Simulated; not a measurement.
## How W stores the work of compression

Theory: DFT r2SCAN, scalar-relativistic, plane waves, PAW. Run with 500 eV cutoff, 18×18×18 k-mesh, Gaussian smearing of 0.10 eV, no spin polarisation.

Reference structure (relaxed):

```
CELL_PARAMETERS angstrom
-1.58420 1.58420 1.58420
1.58420 -1.58420 1.58420
1.58420 1.58420 -1.58420
ATOMIC_POSITIONS crystal
W 0.00000 0.00000 0.00000
```

Cell and atoms were relaxed at each target pressure within the start's symmetry (Im-3m), at zero temperature; other phases can be more stable under pressure. H = E + PV with P the target; E is the free energy at the smearing used, whose derivative the pressure is, per atom and counted from zero pressure. The mesh named is that at zero pressure; some other pressures ran on another.

Spin–orbit coupling is left out, which can shift energies with elements as heavy as these.

| P (GPa) | V (Å³/atom) | E − E0 (meV) | H − H0 (meV) |
| --- | --- | --- | --- |
| 0 | 15.903 | 0.0 | 0.0 |
| 3 | 15.757 | 1.4 | 296.4 |
| 8 | 15.530 | 9.1 | 784.5 |
| 15 | 15.238 | 29.9 | 1456.6 |
| 30 | 14.695 | 105.4 | 2857.0 |
| 60 | 13.819 | 338.3 | 5513.5 |

**Question.** Thermodynamics gives dH/dP = V along a relaxed path. Integrate V over P by the trapezoid rule and compare with the computed enthalpies.

**Answer.** With 1 eV/Å³ = 160.22 GPa, each step adds the mean volume times ΔP / 160.22:
| P (GPa) | ∫V dP (meV) | H − H0 (meV) | difference (meV) |
| --- | --- | --- | --- |
| 3 | 296.4 | 296.4 | 0.0 |
| 8 | 784.6 | 784.5 | 0.0 |
| 15 | 1456.7 | 1456.6 | 0.2 |
| 30 | 2857.9 | 2857.0 | 0.9 |
| 60 | 5527.5 | 5513.5 | 14.0 |

V(P) curves upward, so the trapezoid rule runs high; integrating a smooth curve through the same points puts that excess at about 4.3 meV at 60 GPa, against the 14.0 meV found. What is left comes from the shape of V(P) between points this far apart, and from the mesh, the smearing and the stress tolerance.

**Question.** At 60 GPa, how much of the enthalpy change is stored energy and how much is the PV term?

**Answer.** E rises by 338 meV/atom and PV is 60 × 13.819 / 160.22 = 5175 meV/atom, so PV makes 94 % of ΔH. So between rival structures at high pressure a small difference in volume can outweigh the difference in energy: 1 % of this volume is worth 51.8 meV/atom at this pressure.

**Question.** What bulk modulus do the lowest pressures give?

**Answer.** From the pressures that the runs reached, -3.01 GPa (16.057 Å³) and 3.01 GPa (15.757 Å³), B = −ΔP/Δln V = 6.02 / 0.0189 = 319 GPa, a mean over that range.

Time and hardware: 7 of the runs behind this needed 12 to 19 s of wall time each (median 18 s), on one thread of Arm Neoverse V2 or Intel Xeon Platinum 8375C (Ice Lake). Among them: r2SCAN cell relaxation, 18 s. Launch command: `dft run input.yaml --threads 1 --pin off --max-ram 2560MiB --backend cpu --events-out ev --progress --plain --runs-dir out`. The hosts were shared, and the program was a development build.
